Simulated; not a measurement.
**Bands of SrN$_{2}$**

```xyz
3
Lattice="-1.9060 1.9060 3.1413 1.9060 -1.9060 3.1413 1.9060 1.9060 -3.1413" Properties=species:S:1:pos:R:3 pbc="T T T"
Sr    0.0000    0.0000    0.0000
N     0.0000    0.0000    2.5281
N     0.0000    0.0000    3.7545
```

Atom numbers follow the list: Sr1, N2, N3.

The geometry is COD entry 1534678, unchecked; take it as a test cell.

All numbers below come from DFT, PBE, all-electron LAPW, scalar-relativistic.

Numerical set-up: a Γ-centred 8×8×10 k mesh, Fermi–Dirac smearing of 0.02 eV, basis error target 1 meV/atom, no spin polarisation; this mesh doesn't keep the crystal's whole symmetry, which leaves small spurious terms.

Points in fractions of the reciprocal vectors of this cell: Γ (0, 0, 0), X (0, 0, 0.5), P (0.25, 0.25, 0.25), N (0, 0.5, 0), M (0.5, 0.5, -0.5), S (0.342, 0.658, -0.342), S0 (-0.342, 0.342, 0.342). The path joins them by straight lines in the order Γ–X–P–N–Γ–M–S–S0–Γ; legs that retrace an earlier one aren't tabulated. Energies are in eV from the Fermi level.

Task: Metal or insulator at this level of theory?

Result: No gap opens: metallic or semimetallic.

Task: Tabulate bands 17 to 24, counted from the lowest band of the run, along the path.

Result: 
```csv
k (1/Å),point,band 17,band 18,band 19,band 20,band 21,band 22,band 23,band 24
0.00,Γ,-10.08,-7.69,-6.48,-6.48,-0.97,-0.97,2.07,2.34
0.29,,-10.12,-7.69,-6.76,-6.51,-1.28,-0.52,2.65,2.93
0.58,,-10.17,-7.68,-6.89,-6.55,-1.91,0.46,3.89,4.20
0.87,,-10.17,-7.29,-6.75,-6.55,-2.43,1.00,4.71,5.86
1.17,X,-10.15,-6.95,-6.68,-6.54,-2.63,1.02,4.95,6.38
1.29,,-10.25,-6.94,-6.57,-6.56,-2.50,0.84,4.97,6.00
1.42,,-10.45,-6.92,-6.64,-6.30,-2.15,0.37,5.01,5.80
1.54,,-10.64,-6.88,-6.73,-6.05,-1.62,-0.27,5.07,5.82
1.67,P,-10.71,-6.81,-6.81,-5.95,-0.97,-0.97,5.10,5.98
1.87,,-10.74,-6.93,-6.87,-5.96,-0.85,-0.80,5.29,5.52
2.08,,-10.81,-7.22,-7.02,-5.97,-0.55,-0.33,4.57,5.56
2.28,,-10.88,-7.51,-7.16,-5.98,-0.21,0.27,3.72,4.89
2.49,N,-10.90,-7.63,-7.22,-5.98,-0.05,0.61,3.34,4.62
2.73,,-10.81,-7.53,-7.12,-6.16,-0.29,0.31,3.44,4.44
2.97,,-10.56,-7.35,-6.87,-6.52,-0.67,-0.29,2.88,3.74
3.21,,-10.24,-7.49,-6.60,-6.57,-0.90,-0.79,2.28,2.74
3.45,Γ,-10.08,-7.69,-6.48,-6.48,-0.97,-0.97,2.07,2.34
3.70,,-10.50,-7.01,-6.53,-6.53,-0.62,-0.62,1.75,2.51
3.95,,-10.80,-6.62,-6.62,-6.14,0.21,0.21,1.15,2.93
4.20,,-10.56,-6.68,-6.67,-5.98,0.68,1.01,1.01,3.45
4.45,M,-10.32,-6.69,-6.69,-6.12,0.51,1.31,1.31,3.78
4.58,,-10.32,-6.76,-6.72,-6.13,0.64,1.24,1.30,3.94
4.71,,-10.33,-6.94,-6.82,-6.17,1.02,1.04,1.24,4.37
4.84,,-10.33,-7.18,-6.94,-6.23,0.74,1.13,1.61,5.00
4.97,S,-10.34,-7.42,-7.07,-6.32,0.37,0.96,2.34,4.81
5.27,,-10.62,-7.59,-7.18,-6.18,0.02,0.71,3.22,4.48
5.56,,-10.90,-7.63,-7.22,-5.98,-0.05,0.61,3.34,4.62
5.85,,-10.62,-7.59,-7.18,-6.18,0.02,0.71,3.22,4.48
6.14,S0,-10.34,-7.42,-7.07,-6.32,0.37,0.96,2.34,4.81
6.43,,-10.31,-7.76,-7.20,-6.56,-0.41,0.38,3.80,4.90
6.71,,-10.22,-7.77,-7.02,-6.73,-0.89,-0.29,3.72,4.64
6.99,,-10.12,-7.69,-6.67,-6.63,-1.00,-0.79,2.60,2.99
7.27,Γ,-10.08,-7.69,-6.48,-6.48,-0.97,-0.97,2.07,2.34
```

Run time: the run behind this (3 atoms in its input) needed 3.5 min (wall time) on one thread (processor not recorded). The program was a development build.
